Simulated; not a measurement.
# ZrZnN2: what symmetry allows forces and stress to be

```yaml
crystal:
  lattice:
    - [3.30160, 0.00000, 0.00000]
    - [-1.65080, 2.85927, 0.00000]
    - [0.00000, 0.00000, 5.15656]
  atoms:
    - { symbol: Zr, position: [0.00000, 0.00000, 0.94569] }
    - { symbol: Zn, position: [0.66667, 0.33333, 0.43644] }
    - { symbol: N, position: [0.33333, 0.66667, 0.25590] }
    - { symbol: N, position: [0.66667, 0.33333, 0.89194] }
```

Method: DFT PBEsol, scalar-relativistic, plane waves, PAW.

Cutoff 420 eV; k points 9×9×6 on the computed 4-atom cell (Γ-centred); Gaussian smearing, width 0.02 eV; no spin polarisation.

This distorted cell has space group P3m1, with 6 operations.

Problem. Without a calculation: in which directions can each atom feel a force?

Solution. A force must be left unchanged by every operation that keeps its atom in place, so it lies in the space that those operations leave fixed. Atoms that the group maps onto each other feel forces of one size.
| atom | site symmetry | operations at the site | equivalent to atom | allowed force (Cartesian) |
| --- | --- | --- | --- | --- |
| Zr1 | 3m. | 6 | 1 | along (0.00, 0.00, 1.00) |
| Zn2 | 3m. | 6 | 2 | along (0.00, 0.00, 1.00) |
| N3 | 3m. | 6 | 3 | along (0.00, 0.00, 1.00) |
| N4 | 3m. | 6 | 4 | along (0.00, 0.00, 1.00) |

That leaves 4 independent force components of 12, tied by 1 condition that the forces sum to zero, so 3 remain. A relaxation in this cell that keeps the symmetry moves the atoms in these directions alone.

Problem. And the stress tensor?

Solution. It must be invariant under the point group, which leaves 2 independent components: yz, xz, xy vanish; xx = yy.

Problem. Do the computed values obey this?

Solution. Yes. Forces (eV/Å):
```
Zr1  0.000  0.000  4.687
Zn2  0.000  0.000 -0.766
N3   0.000  0.000  1.249
N4   0.000  0.000 -5.170
```

Stress (GPa, compression positive, xx yy zz yz xz xy): 26.43 26.43 -4.45 0.00 0.00 0.00. The program imposes the same operations on density, forces and stress, so this confirms the analysis and is no independent test of the calculation.

Time and hardware: the PBEsol single point behind this (4 atoms in its input) took 8.2 s of wall time on one thread (processor not recorded). The command was `dft run input.yaml --threads 1 --pin off --max-ram 1331MiB --backend cpu --events-out ev --progress --plain --runs-dir out`. The program was a development build.
